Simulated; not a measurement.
**Response of TiPbO3 to small distortions**

```
Ti Pb O
1.0
     3.89920    0.00000    0.00000
     0.00000    3.89920    0.00000
     0.00000    0.00000    4.14990
Ti Pb O
1 1 3
Direct
  0.50000 0.50000 0.53820
  0.00000 0.00000 0.00000
  0.50000 0.50000 0.11300
  0.50000 0.00000 0.61500
  0.00000 0.50000 0.61500
```

Atoms are numbered in the order listed.

Conventional cell: a = 3.899 Å, b = 3.899 Å, c = 4.150 Å, α = 90.00°, β = 90.00°, γ = 90.00°. Around Ti (atom 1) lie 5 O at 1.76 to 1.98 Å. Around Pb (atom 2) lie 8 O at 2.52 to 2.80 Å. O (atom 3) has 1 Ti at 1.76 Å as nearest neighbours. O (atom 4) has 2 Ti at 1.98 Å as nearest neighbours.

The cell comes from COD entry 2107521, which wasn't checked; take it as a given geometry.

Spin–orbit coupling is left out, though it moves levels of the heavy atoms by tenths of an eV or more.

These are results of DFT, PBE, PAW with the program's default frozen-core files, scalar-relativistic, not measurements.

Numerical set-up: a Γ-centred 9×9×8 k mesh, Fermi–Dirac smearing of 0.03 eV, cutoff 420 eV, no spin polarisation.

The unchanged cell is at 5.25 GPa.

x, y and z are the Cartesian axes of the cell as listed; fractional coordinates follow a strain, and an engineering shear is twice the off-diagonal strain component.

Question: One change gave: energy change +4.4 meV/atom; stress change (xx, yy, zz, yz, xz, xy) 0.10, 0.10, 0.09, -1.72, -1.72, -2.01 GPa, compression positive; change of the force on Pb2 (-0.067, -0.067, 0.008) eV/Å; gap on the k mesh 1.88 → 1.85 eV. Which change was it?
A. equal xy, yz and zx engineering shear strains of +2 %
B. equal xy, yz and zx engineering shear strains of +1 %
C. equal xy, yz and zx engineering shear strains of -2 %
D. equal xy, yz and zx engineering shear strains of +3 %
E. equal xy, yz and zx engineering shear strains of -3 %
F. equal xy, yz and zx engineering shear strains of -1 %

Answer: A. For equal xy, yz and zx engineering shear strains of -2 %: energy change +4.5 meV/atom; stress change (xx, yy, zz, yz, xz, xy) 0.10, 0.10, 0.09, 1.74, 1.74, 2.03 GPa, compression positive; change of the force on Pb2 (0.067, 0.067, 0.008) eV/Å; gap on the k mesh 1.88 → 1.85 eV. For equal xy, yz and zx engineering shear strains of +1 %: energy change +1.1 meV/atom; stress change (xx, yy, zz, yz, xz, xy) 0.02, 0.02, 0.02, -0.86, -0.86, -1.01 GPa, compression positive; change of the force on Pb2 (-0.033, -0.033, 0.002) eV/Å; gap on the k mesh 1.88 → 1.87 eV. For equal xy, yz and zx engineering shear strains of +3 %: energy change +9.8 meV/atom; stress change (xx, yy, zz, yz, xz, xy) 0.22, 0.22, 0.20, -2.57, -2.57, -3.00 GPa, compression positive; change of the force on Pb2 (-0.101, -0.101, 0.018) eV/Å; gap on the k mesh 1.88 → 1.83 eV. For equal xy, yz and zx engineering shear strains of -3 %: energy change +10.2 meV/atom; stress change (xx, yy, zz, yz, xz, xy) 0.23, 0.23, 0.20, 2.62, 2.62, 3.05 GPa, compression positive; change of the force on Pb2 (0.100, 0.100, 0.019) eV/Å; gap on the k mesh 1.88 → 1.82 eV. For equal xy, yz and zx engineering shear strains of -1 %: energy change +1.1 meV/atom; stress change (xx, yy, zz, yz, xz, xy) 0.02, 0.02, 0.02, 0.87, 0.87, 1.01 GPa, compression positive; change of the force on Pb2 (0.033, 0.033, 0.002) eV/Å; gap on the k mesh 1.88 → 1.87 eV.

Timing: 7 timed runs behind this (inputs of 5 atoms) needed 7.8 to 35 s of wall time each (median 17 s), on 2 threads of Arm Neoverse V1 or Intel Xeon 6975P-C (Granite Rapids). Launch command: `dft run input.yaml --threads 2 --pin off --max-ram 8192MiB --backend cpu --events-out ev --progress --plain --runs-dir out`. The hosts were shared, and the program was a development build.
